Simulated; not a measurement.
# LiAlSiH2O5 — 17O NMR of the central transition

Cell: a computed structure from the Materials Project (it need not be an observed phase), atoms as given.

Space group Pna2_1 (No. 33); a = 10.1131, b = 8.1826, c = 5.0705 Å.

| site | Wyckoff | site symmetry | x | y | z |
| --- | --- | --- | --- | --- | --- |
| Li | 4a | 1 | 0.3498 | 0.1335 | 0.7539 |
| Al | 4a | 1 | 0.3255 | 0.5489 | 0.7509 |
| Si | 4a | 1 | 0.1333 | 0.8468 | 0.7522 |
| H13 | 4a | 1 | 0.9447 | 0.6974 | 0.0548 |
| H17 | 4a | 1 | 0.8978 | 0.6662 | 0.3450 |
| O21 | 4a | 1 | 0.4731 | 0.6603 | 0.7973 |
| O25 | 4a | 1 | 0.1985 | 0.6780 | 0.8691 |
| O29 | 4a | 1 | 0.3041 | 0.5047 | 0.4113 |
| O33 | 4a | 1 | 0.3273 | 0.3639 | 0.9377 |
| O37 | 4a | 1 | 0.9562 | 0.6226 | 0.2086 |

One atom of each set is listed.

The numbers come from a DFT calculation (r2SCAN, plane waves and PAW, scalar-relativistic, 500 eV cutoff, Γ-centred 2×3×4 k-points, Fermi–Dirac smearing 0.02 eV).

17O has I = 5/2 and Q = -25.58 mb (Pyykkö 2018); at 23.5 T its Larmor frequency is ν₀ = 135.7 MHz. Only the quadrupole interaction is simulated: positions count from each site's isotropic chemical shift, and J coupling is left out, as are shift anisotropy and dipolar coupling, which fast spinning averages.

**Question.** Simulate the second-order pattern (fast magic-angle spinning, Gaussian broadening 0.6 kHz) of site O37 (2 H at 0.98–1.00 Å, 1 Li at 1.98 Å; also 1 Al at 3.18 Å).

**Answer.** The calculation gives C_Q = 9.11 MHz and η = 0.80, so ν_Q = 1.37 MHz and the centre of gravity lies at -32.8 ppm (-4.45 kHz).

(offset (kHz), height): (-10.70, 0), (-10.33, 2), (-9.97, 7), (-9.61, 10), (-9.24, 16), (-8.88, 21), (-8.52, 22), (-8.15, 24), (-7.79, 25), (-7.43, 26), (-7.06, 28), (-6.70, 30), (-6.34, 33), (-5.97, 42), (-5.61, 71), (-5.25, 100), (-4.88, 97), (-4.52, 94), (-4.16, 91), (-3.79, 74), (-3.43, 61), (-3.07, 54), (-2.70, 49), (-2.34, 45), (-1.98, 41), (-1.61, 39), (-1.25, 37), (-0.89, 35), (-0.52, 32), (-0.16, 21), (0.21, 6), (0.57, 0)

At this cell the principal stresses reach 5 GPa in size with r2SCAN, which can matter for small gradients. The largest force is 0.7 eV/Å, so the atoms aren't at the calculated equilibrium and relaxing them would move these values.

Hardware: 1 thread of Arm Neoverse V2 (aarch64; 8 cores open to the job, memory cap 2.5 GiB, no GPU), a shared host with a load of 0.3 a core. Wall time 3.1 min, CPU time 3.1 min, peak memory 1.5 GiB.
